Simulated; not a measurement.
## TiRh under changes of volume

One of the cells (14.955 Å³/atom); the others are scaled copies at fixed shape and fractional positions:

```
Rh Ti
1.0
     2.98800    0.00000    0.00000
     0.00000    2.98800    0.00000
     0.00000    0.00000    3.35000
Rh Ti
1 1
Direct
  0.00000 0.00000 0.00000
  0.50000 0.50000 0.50000
```

- Program: an electronic-structure code
- Functional: HSE06
- Potentials or basis: built-in PAW
- Cutoff: 420 eV (not typed: the program's choice for these potentials)
- k mesh: 6 × 6 × 6
- Occupations: fermi-dirac, width 0.05 eV
- Spin: no spin polarisation

```csv
volume (Å³/atom),energy over the lowest point (meV/atom),pressure (GPa)
14.057,14.46,8.8
14.356,2.70,3.8
14.656,0.00,-0.8
14.955,5.45,-4.9
15.254,18.17,-8.5
15.553,?,?
15.852,62.39,-14.7
```

**Question.** What does the run at 15.553 Å³/atom give?

**Answer.** Energy over the lowest point 37.39 meV/atom; pressure -11.8 GPa.

Worked out: A Birch-Murnaghan fit of order 3 (a polynomial in V^(-2/3)) to the other rows has its minimum at 14.60 Å³/atom with B0 = V·E''(V) = 217 GPa and B' = 4.4 at fixed shape and positions, which overstates the stiffness. It gives 37.37 meV/atom at 15.553 Å³/atom, against the run's 37.39, and -dE/dV = -11.9 GPa, against -11.8.

Energies are extrapolated to zero smearing.

Caveats: the PAW data sets come from PBE, with cores solved anew for the run's functional, which leaves a small shift of forces and pressure; the thresholds are loose for stress.

Timing: 7 timed runs behind this (HSE06 single point; inputs of 2 atoms) took 21 to 25 s of wall time each (median 23 s), on one NVIDIA H100 GPU, with 2 threads of AMD EPYC 7R13 (Zen 3). The hosts were shared, and the program was a development build.
